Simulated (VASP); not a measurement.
# CaF₂: band structure

CaF₂, Fm-3m (no. 225), 3 atoms in the cell. R2SCAN; PAW potentials Ca_sv, F (PBE set).

k points a path segment: 32; Route: KPOINTS_OPT.

## Input

INCAR:
```
ALGO = Normal ; EDIFF = 1E-7
EFERMI = MIDGAP ; ENCUT = 640
GGA_COMPAT = False ; ISMEAR = 0
LASPH = True ; LCHARG = False
LMIXTAU = True ; LREAL = False
LWAVE = False ; METAGGA = R2SCAN
NBANDS = 25 ; NELM = 120
PREC = Accurate ; SIGMA = 0.03
```

KPOINTS:
```
Automatic mesh
0
Gamma
  11 11 11
  0 0 0
```

KPOINTS_OPT:
```
path GXWKGLUWLK,UX
32
line-mode
reciprocal
 0.0000000000  0.0000000000  0.0000000000  G
 0.5000000000  0.0000000000  0.5000000000  X

 0.5000000000  0.0000000000  0.5000000000  X
 0.5000000000  0.2500000000  0.7500000000  W

 0.5000000000  0.2500000000  0.7500000000  W
 0.3750000000  0.3750000000  0.7500000000  K

 0.3750000000  0.3750000000  0.7500000000  K
 0.0000000000  0.0000000000  0.0000000000  G

 0.0000000000  0.0000000000  0.0000000000  G
 0.5000000000  0.5000000000  0.5000000000  L

 0.5000000000  0.5000000000  0.5000000000  L
 0.6250000000  0.2500000000  0.6250000000  U

 0.6250000000  0.2500000000  0.6250000000  U
 0.5000000000  0.2500000000  0.7500000000  W

 0.5000000000  0.2500000000  0.7500000000  W
 0.5000000000  0.5000000000  0.5000000000  L

 0.5000000000  0.5000000000  0.5000000000  L
 0.3750000000  0.3750000000  0.7500000000  K

 0.6250000000  0.2500000000  0.6250000000  U
 0.5000000000  0.0000000000  0.5000000000  X
```

POSCAR:
```
CaF2
1.0
    0.0000000000      2.7310000000      2.7310000000
    2.7310000000      0.0000000000      2.7310000000
    2.7310000000      2.7310000000      0.0000000000
Ca F
1 2
Direct
    0.0000000000      0.0000000000      0.0000000000
    0.7500000000      0.7500000000      0.7500000000
    0.2500000000      0.2500000000      0.2500000000
```

Commands:
```
cat potpaw_PBE.64/Ca_sv/POTCAR potpaw_PBE.64/F/POTCAR > POTCAR
mpirun -np 1 vasp_std > vasp.out
```

## Result

- Gap on the path (eV): 7.951
- Direct gap on the path (eV): 8.208
- Smallest gap over path and mesh (eV): 7.951
- Fermi level (eV): 2.423

Limits: r2SCAN gaps are mostly well below measured ones.

VASP 6.6.1 took 346 s on 1 core (Intel Xeon 6975P-C (Granite Rapids)), a shared host.
